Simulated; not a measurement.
**K$_{3}$BrO: energy from the work of forces and stress**

```xyz
5
Lattice="5.1903 0.0000 0.0000 0.0000 5.1903 0.0000 0.0000 0.0000 5.1903" Properties=species:S:1:pos:R:3 pbc="T T T"
K     0.0000    0.0000    2.5951
K     0.0000    2.5951    0.0000
K     2.5951    0.0000    0.0000
Br    2.5951    2.5951    2.5951
O     0.0000    0.0000    0.0000
```

These are results of an electronic-structure code, DFT PBE, scalar-relativistic, plane waves, PAW, not measurements.

Settings: cutoff 420 eV, Γ-centred mesh 6×6×6 on the computed 5-atom cell, Gaussian smearing of 0.02 eV; no spin polarisation.

At the start the stress (GPa, compression positive, xx yy zz yz xz xy) is 1.03 1.03 1.03 0.00 0.00 0.00 and all forces are under 0.005 eV/Å. Each variant moves atoms by u and then strains the cell by ε, so an atom ends at (r + u)(1 + ε); shears are tensor components, each standing twice in ε. The starting volume is 139.82 Å³.

Variant 1: strain (xx yy zz yz xz xy, %) -0.59 -0.59 -0.59 0.00 0.00 0.00. There the stress is 1.47 1.47 1.47 0.00 0.00 0.00 GPa.

Variant 2: strain (xx yy zz yz xz xy, %) -2.60 -1.10 -2.60 -0.84 0.14 0.84, moves (Å) K1 (-0.076, -0.046, -0.162); K2 (0.168, 0.018, -0.168); K3 (0.162, -0.046, 0.076); Br4 (-0.137, 0.282, 0.137); O5 (-0.116, -0.208, 0.116). There the stress is 5.71 2.87 5.71 0.63 -0.15 -0.63 GPa and the forces (eV/Å) are K1 (0.14, 0.19, 1.44); K2 (-0.05, -0.68, 0.05); K3 (-1.44, 0.19, -0.14); Br4 (0.26, -0.36, -0.26); O5 (1.10, 0.65, -1.10).

Variant 3: strain (xx yy zz yz xz xy, %) 1.41 1.41 1.41 0.00 0.00 0.00. There the stress is 0.11 0.11 0.11 0.00 0.00 0.00 GPa.

Variant 4: strain (xx yy zz yz xz xy, %) 1.64 1.64 1.64 0.00 0.00 0.00. There the stress is -0.02 -0.02 -0.02 0.00 0.00 0.00 GPa.

Task: Estimate each change of free energy from forces and stresses by the trapezoid rule along the path (r + tu)(1 + tε), t from 0 to 1, and compare with the computed change.

Result: The derivative of the energy along the path is −F·u(1 + tε) for the atoms and −V σ(1 + tε)⁻¹ : ε for the cell, with F, σ and V taken at t (σ positive in compression; 1 eV/Å³ = 160.2 GPa). Averaging t = 0 and t = 1 gives, in meV per atom:
| variant | work on atoms | work on cell | sum | computed |
| --- | --- | --- | --- | --- |
| 1 | 0.0 | 3.8 | 3.8 | 3.8 |
| 2 | 107.7 | 35.2 | 142.9 | 122.3 |
| 3 | 0.0 | -4.2 | -4.2 | -4.1 |
| 4 | 0.0 | -4.3 | -4.3 | -4.2 |

The rule is exact for a quadratic energy surface and overshoots a term ct³ by c/2, so the difference between the last two columns measures the net anharmonic part along the path (terms of opposite sign can cancel, and the finite basis adds a little): 0 to 17 % here. The largest difference belongs to a path far outside the harmonic range.

Timing: 5 timed runs behind this (PBE single point; inputs of 5 atoms) took 3.8 to 19 s of wall time each (median 4.4 s), on one thread (processor not recorded). The program was a development build.
